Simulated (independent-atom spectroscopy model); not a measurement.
**Data sheet for ZnP₂O₆ from an independent-atom model**

Density 3.646 g/cm³ (from a DFT-relaxed cell); formula mass 223 g/mol; mass fractions Zn 29.3 %, P 27.7 %, O 43.0 %.

**Ion backscattering.** Simulated ion backscattering from a thin film (Rutherford cross sections with L'Ecuyer screening, mean atomic weights, no energy loss or resonances); ideal resolution, and atoms about as light as the ion give no peak.

Conditions: 1.5 MeV ⁴He ions, scattering angle 170°.

| energy (keV) | assignment | relative intensity | kinematic factor | cross section (b/sr) |
| --- | --- | --- | --- | --- |
| 544 | O | 38.0 | 0.3625 | 0.132 |
| 895 | P | 48.9 | 0.5970 | 0.508 |
| 1176 | Zn | 100.0 | 0.7840 | 2.08 |

**Neutron scattering length density.** Calculated from tabulated bound coherent scattering lengths (real part) and cross sections, with absorption scaled as 1/v; nuclear scattering only.

Wavelength 0.5 Å.

```
Scattering length density                                : 4.99 × 10⁻⁶ Å⁻²
Critical q                                               : 0.0158 Å⁻¹
Absorption coefficient                                   : 0.00398 cm⁻¹
Incoherent coefficient                                   : 0.000855 cm⁻¹
N × coherent cross section (no crystal structure)        : 0.355 cm⁻¹
1/e length, absorption and incoherent                    : 2070 mm
X-ray scattering length density at Cu Kα (rₑNΣf₁, Henke) : 29.7 × 10⁻⁶ Å⁻²
```
